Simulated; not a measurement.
input.yaml

```yaml
crystal:
  lattice:
    - [-1.9529362619, 1.9565575056, 1.5920532372]
    - [1.9565575056, -1.9529362619, 1.5920532372]
    - [1.9516023521, 1.9516023521, -1.5876636815]
  atoms:
    - { symbol: Pa, position: [0.0, 0.0, 0.0] }
hamiltonian:
  xc: revpbe
  pseudopotentials:
    kind: paw
    paw:
      Pa: "pseudopotentials/Pa.paw"
basis:
  ecutwfc: 420
  fft_grid_basis: typed
kpoints:
  mp_grid: { grid: [21, 21, 19], shift: [0, 0, 0] }
magnetization:
  spin_polarized: false
scf:
  occupations: { method: fermi_dirac, width: 0.1 }
```

Output

```
band count auto-derived: 16 (N_el = 13.0; filled up to band 7; 11 by the electrons, moments and atoms)
Engine: dft, aarch64-unknown-linux-gnu
Pseudopotentials: kind: paw
Pseudopotential: Pa, paw, valence charge 13, recommended cutoff 420 eV (normal) 
Functional definition: revPBE
  parameter kappa = 1.245
  parameter beta = 0.06672455060314922
  exchange = pbe_x(kappa = kappa, mu = beta*pi^2/3)
  correlation = pbe_c(beta = beta)
Crystal: 1 atoms, lattice volume = 24.317 Å³
Basis set: ecut = 420 eV, 501 PW (Γ)
Bands: 16, of which v1, the nominal top of the filled ones, is band 7 counted from 1 (6 counted from 0)
Symmetry: 4 space group operations
Space group: C2/m (ITA 12), of the structure as read, at distance tolerance 2.9e-5 Å
k-points: 2200 of 8379
Non-local potential: Pa, projectors of the file, l = 0: 3, l = 1: 2, l = 2: 2, l = 3: 3
PAW form: soft (Blöchl's): semilocal exchange-correlation on the pseudo side does not see the compensation charge
PAW frozen core: Pa, regenerated for the run's functional, and the local potential with it (the file was generated under x = pbe(κ = 0.804, μ = 0.2195149727645171), c = pbe(β = 0.06672455060314922))
PAW one-centre angular grid: Pa, 590 points (default); XC on 64 Gauss nodes
Initial density: superposition of atomic densities (neutral atoms: chi_scale 0, normalization atom), corrected by the library's trained network
Initial wavefunctions: pseudopotential atomic-orbital guess
Functional: x = revpbe(κ = 1.245, μ = 0.2195149727645171), c = pbe(β = 0.06672455060314922)
SCF iter   1: F=—  HF=-13661.042954 eV  |F-HF|=—  |Δ(HF+E_count)|=         —  Δρ=1.11e-2  dr2=1.03e-2  ethr=1.77e-3  ⟨swp⟩=5.7  Hψ=204336  notcnv=0
SCF iter   2: F=—  HF=-13661.047017 eV  |F-HF|=—  |Δ(HF+E_count)|=   4.06e-3  Δρ=6.63e-3  dr2=4.06e-3  ethr=7.95e-5  ⟨swp⟩=1.0  Hψ=52800  notcnv=0
SCF iter   3: F=—  HF=-13661.048938 eV  |F-HF|=—  |Δ(HF+E_count)|=   1.92e-3  Δρ=5.55e-4  dr2=7.20e-5  ethr=3.13e-5  ⟨swp⟩=2.0  Hψ=44633  notcnv=0
SCF iter   4: F=—  HF=-13661.048927 eV  |F-HF|=—  |Δ(HF+E_count)|=   1.15e-5  Δρ=1.68e-4  dr2=5.75e-6  ethr=5.54e-7  ⟨swp⟩=2.5  Hψ=48511  notcnv=0
SCF iter   5: F=—  HF=-13661.048925 eV  |F-HF|=—  |Δ(HF+E_count)|=   1.60e-6  Δρ=2.65e-5  dr2=1.12e-7  ethr=4.42e-8  ⟨swp⟩=1.7  Hψ=43294  notcnv=0
SCF iter   6: F=-13661.048925 eV  HF=-13661.048925 eV  |F-HF|=3.33e-10  |Δ(HF+E_count)|=   1.76e-9  Δρ=2.77e-6  dr2=1.14e-9  ethr=7.69e-10  ⟨swp⟩=2.0  Hψ=58616  notcnv=0
SCF 1 converged in 6 iterations: F = -13661.048925 eV  dr2 = 1.14e-9
SCF converged after 6 iterations
Free energy (F): -13661.048925 eV
Harris-Foulkes:  -13661.048925 eV  (|F-HF|=3.33e-10)
Internal energy: -13660.970327 eV  (E = F + TS)
E sigma→0 (E₀):  -13661.009626 eV
Entropy (-TS):   -0.078599 eV (-78.599 meV/atom)
Fermi energy:    20.661306 eV
--- Per-component energies (eV) ---
  E_band       = 70.207803
  E_kinetic    = 252.656771
  E_local      = -272.986193  (includes V_loc(G=0)·N_el)
  E_nonlocal   = 190.115446
  E_hartree    = 90.742182
  E_xc         = -236.908952
  E_vxc        = -180.708784  (∫ρ·V_xc dr)
  E_paw        = -12473.585787  (= ΣΔE_a)
  E_vpaw       = -100.354012  (= ΣTr[D̂ρ^β])
  E_aug_tail   = 0.000003  (compensation charges beyond the density's cutoff)
  E_ewald      = -1210.977332
  E_core_change = -0.026466  (= ΣΔE_core)
  E_smearing   = -0.078599  (= −TS)
  E_closure    = 0.000000  (closes the sum)
  Σ components = -13661.048925   (vs F -13661.048925, Δ=0.00e0)
```

The run behind this needed 14 s (wall time) on 4 threads (processor not recorded). The program was a development build.
